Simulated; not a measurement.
**AuBr: short molecular dynamics at 450 K**

The calculation used an electronic-structure code, DFT PBE+D3(BJ), scalar-relativistic, plane waves, PAW. Cutoff 420 eV, shifted (0.5, 0.5, 0.5 steps) 2×2×2 k-points, Fermi–Dirac smearing of 0.039 eV. The mesh is coarse. Spin–orbit coupling is left out, which matters for the heavy elements here. No spin polarisation.

16 atoms, starting at 1.01 times the perfect crystal's volume (space group I4_1/amd, the cell as given, not relaxed at this level); constant energy, velocities drawn at 450 K, fixed cell; 29 steps of 6 fs. The run is short and not equilibrated. The time step is on the long side.

First frame:

```xyz
16
Lattice="6.9631 0.0000 0.0000 0.0000 6.9631 0.0000 0.0000 0.0000 9.2827" Properties=species:S:1:pos:R:3 pbc="T T T"
Au    0.0000    5.2223    1.1603
Au    3.4815    1.7408    5.8017
Au    1.7408    3.4815    3.4810
Au    5.2223    0.0000    8.1224
Au    0.0000    1.7408    1.1603
Au    3.4815    5.2223    5.8017
Au    5.2223    3.4815    3.4810
Au    1.7408    0.0000    8.1224
Br    0.0000    0.0000    2.8312
Br    3.4815    3.4815    7.4726
Br    3.4815    0.0000    0.5106
Br    0.0000    3.4815    5.1519
Br    3.4815    0.0000    4.1308
Br    6.9631    3.4815    8.7722
Br    0.0000    0.0000    6.4515
Br    3.4815    3.4815    1.8101
```

| Item | Value |
| --- | --- |
| Mean temperature over the second half | 241 K |
| Mean pressure over the second half (kinetic part included) | 0.1 GPa |
| Mean potential energy above the perfect crystal (as given, at volume ratio 1; besides heat the difference comes from the crystal's own forces of up to 0.48 eV/Å and pressure of 1.4 GPa; its own run had another smearing, without effect beside its gap) | 23 meV/atom |
| Drift of the conserved energy over the run | 0.19 meV/atom |
| Mean-square drift of Au from first to last step (mean shift of all atoms removed) | 0.10 Å² |
| Mean-square drift of Br from first to last step (mean shift of all atoms removed) | 0.05 Å² |

Pair distribution functions g(r), second half of the run, up to half the cell's height:

```csv
r (Å),Au-Au,Au-Br,Br-Br
2.25,0.0,0.0,0.0
2.35,0.0,2.4,0.0
2.45,0.0,11.1,0.0
2.55,0.0,1.5,0.0
2.65,0.0,0.0,0.0
2.75,0.0,0.0,0.0
2.85,0.0,0.0,0.0
2.95,0.7,0.0,0.0
3.05,2.3,0.0,0.0
3.15,2.8,0.0,0.0
3.25,4.2,0.0,0.0
3.35,3.0,0.0,0.9
```

Along the run (potential energy from its first value; pressure with the kinetic part):

```
t (fs) T (K)  ΔE_pot (meV/atom) P (GPa)
   0.0    450                0.0      1.1
   6.0    445                0.6      1.0
  12.0    424                3.2      0.8
  18.0    393                7.0      0.7
  24.0    360               11.1      0.5
  30.0    330               14.8      0.3
  36.0    308               17.4      0.0
  42.0    296               18.9     -0.2
  48.0    291               19.5     -0.5
  54.0    291               19.4     -0.8
  60.0    293               19.2     -1.1
  66.0    295               18.9     -1.3
  72.0    296               18.8     -1.4
  78.0    294               19.0     -1.5
  84.0    291               19.4     -1.5
  90.0    286               20.1     -1.4
  96.0    278               20.9     -1.3
 102.0    270               22.0     -1.1
 108.0    260               23.1     -0.9
 114.0    251               24.3     -0.6
 120.0    243               25.3     -0.3
 126.0    237               26.0      0.0
 132.0    235               26.3      0.3
 138.0    234               26.3      0.5
 144.0    235               26.2      0.8
 150.0    233               26.4      1.0
 156.0    228               27.0      1.1
 162.0    220               28.1      1.2
 168.0    209               29.3      1.3
 174.0    202               30.3      1.3
```

Wall times with 16 atoms in the input: PBE+D3(BJ) single point, 3.3 s; PBE+D3(BJ) dynamics run, 62 s. They ran on 4 threads (processor not recorded). Launch command: `dft run input.yaml --threads 4 --pin off --max-ram 5120MiB --backend cpu --events-out ev --progress --plain --runs-dir out`. The times give a sense of scale, and aren't a controlled comparison. The program was a development build.
